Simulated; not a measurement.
Al2Pt:

```
CELL_PARAMETERS angstrom
0.00000 2.95500 2.95500
2.95500 0.00000 2.95500
2.95500 2.95500 0.00000
ATOMIC_POSITIONS crystal
Pt 0.00000 0.00000 0.00000
Al 0.75000 0.75000 0.75000
Al 0.25000 0.25000 0.25000
```

Base run:

| Quantity | Value |
| --- | --- |
| Program | unnamed code |
| Functional | r2SCAN |
| Potentials or basis | all-electron LAPW, scalar-relativistic |
| Cutoff | 236 eV |
| Density cutoff | 944 eV |
| Basis error allowed | 0.002 eV/atom |
| k mesh | 8 × 8 × 8 |
| Occupations | fermi-dirac, width 0.05 eV |
| Spin | no spin polarisation |

Its results: pressure -0.3 GPa.

**Question.** After a change of settings the same cell gave: pressure -0.9 GPa. Which change was it?
A. functional from r2SCAN to PBE
B. functional from r2SCAN to PBE; basis error allowed from 0.002 eV/atom to 0.001 eV/atom
C. functional from r2SCAN to LDA
D. functional from r2SCAN to PBEsol

**Answer.** D.

Not every run made on this cell is shown here.

Cost: 5 timed runs behind this (inputs of 3 atoms) needed 8.6 to 13 s of wall time each (median 11 s), on 2 threads of Arm Neoverse V1 or Arm Neoverse V2. The hosts were shared with other jobs. The program was a development build.
